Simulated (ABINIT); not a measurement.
Something may be wrong with this ABINIT 10.8.3 (patched build) calculation of CuAu3.

Contents of run.abi:

```
# Datasets
ndtset 2

# Pseudopotentials
pp_dirpath "./"
pseudos "Au.GGA_PBE-JTH.xml, Cu.GGA_PBE-JTH.xml"

# Structure
acell 3*1.0 Angstrom
rprim
     3.9800000000     0.0000000000     0.0000000000
     0.0000000000     3.9800000000     0.0000000000
     0.0000000000     0.0000000000     3.9800000000
ntypat 2
znucl 79 29
natom 4
typat 1 1 1 2
xred
            1/2            1/2            0.0
            1/2            0.0            1/2
            0.0            1/2            1/2
            0.0            0.0            0.0

# Plane-wave basis
ecut 707.496042 eV
pawecutdg 48.0

# Exchange and correlation
ixc -116133

# SCF cycle
nstep 60

# Output
iomode 3
prteig 0
prtebands 0
prtwf 0

# Dataset 1: electrons
kptopt1 1
ngkpt1 5 5 5
nshiftk1 1
shiftk1 0.0 0.0 0.0
nband1 32
occopt1 7
tsmear1 0.00499791
tolvrs1 1.0e-10
prtden1 1

# Dataset 2: positron in the electrons' density
positron2 1
ixcpositron2 7
getden2 1
kptopt2 0
nkpt2 1
kpt2 0.0 0.0 0.0
nband2 1
occopt2 2
occ2 1.0
posocc2 1.0
toldfe2 1.0e-7
nline2 10
nnsclo2 2
optforces2 0
optstress2 0
prtden2 0
```

Potentials or basis: JTH PAW PBE v2.0.

Launch:

```console
$ abinit run.abi > log 2>&1
```

run.abo:

```text
.Version 10.8.3 of ABINIT
 DATASET    1 : space group Pm -3 m (#221); Bravais cP (primitive cubic)
================================================================================
 Values of the parameters that define the memory need for DATASET  1.
     intxc =       0    ionmov =       0      iscf =      17    lmnmax =      18
     lnmax =       6     mgfft =      36  mpssoang =       3    mqgrid =    3001
     natom =       4  nloc_mem =       2    nspden =       1   nspinor =       1
    nsppol =       1      nsym =      48    n1xccc =       1    ntypat =       2
    occopt =       7   xclevel =       2
       mpw =        2706          nfft =       46656          nkpt =          10
[... 97 lines left out ...]

 chkinp: Checking input parameters for consistency, jdtset=   2.

 chkint_prt: ERROR -
  The value of the input variable ixcpositron is 7, while it must be
  equal to one of the following: 0 -1 1 11 2 3 31 4
  Action: you should change the input variable ixcpositron.

Checking consistency of input data against itself revealed some problem(s).
So, stopping. The details of the problem(s) are given in the error file or the standard output file (= "log" file).
In parallel, the details might not even be printed there. Then, try running in sequential to see the details.

--- !ERROR
message: |
    Checking consistency of input data against itself gave 1 inconsistency.
    The details of the problem can be FOUND ABOVE (or in output or log file).
    In parallel, the details might not even be printed there. Then, try running in sequential to see the details.
...
```

Task: How did it end, and where is the flaw?

Result: The input was rejected before any iteration. The input holds a flaw that was put in on purpose: unknown electron-positron functional (ixcpositron2 = 7).

The ABINIT run behind this (4 atoms in its input) lasted 0.18 s of wall time on one thread of Arm Neoverse V1. The host was shared with other jobs, which can slow a run.
